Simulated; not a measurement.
## Al2Au: the effect of functional

The system is Al2Au.

```
Au Al
1.0
     0.00000    3.03948    3.03948
     3.03948    0.00000    3.03948
     3.03948    3.03948    0.00000
Au Al
1 2
Cartesian
  0.0000 0.0000 0.0000
  4.5592 4.5592 4.5592
  1.5197 1.5197 1.5197
```

The cell isn't the ideal one: volume scaled by 1.04.

Alike in all runs:

```yaml
Program: an electronic-structure code
Task: single point
Potentials_or_basis: all-electron LAPW, scalar-relativistic
Cutoff: 221 eV (chosen from the basis error)
Basis_error_allowed: 0.002 eV/atom
k_mesh: 8 × 8 × 8
Occupations: fermi-dirac, width 0.05 eV
Spin: no spin polarisation
```

```csv
functional,pressure (GPa)
LDA,?
PBEsol,-4.0
r2SCAN,-3.7
```

What does the run with functional LDA give?

Pressure -6.4 GPa.

Time and hardware: 3 timed runs behind this (inputs of 3 atoms) needed 13 to 17 s of wall time each, on 2 threads of AMD EPYC 7571. The hosts were shared with other jobs. The program was a development build.
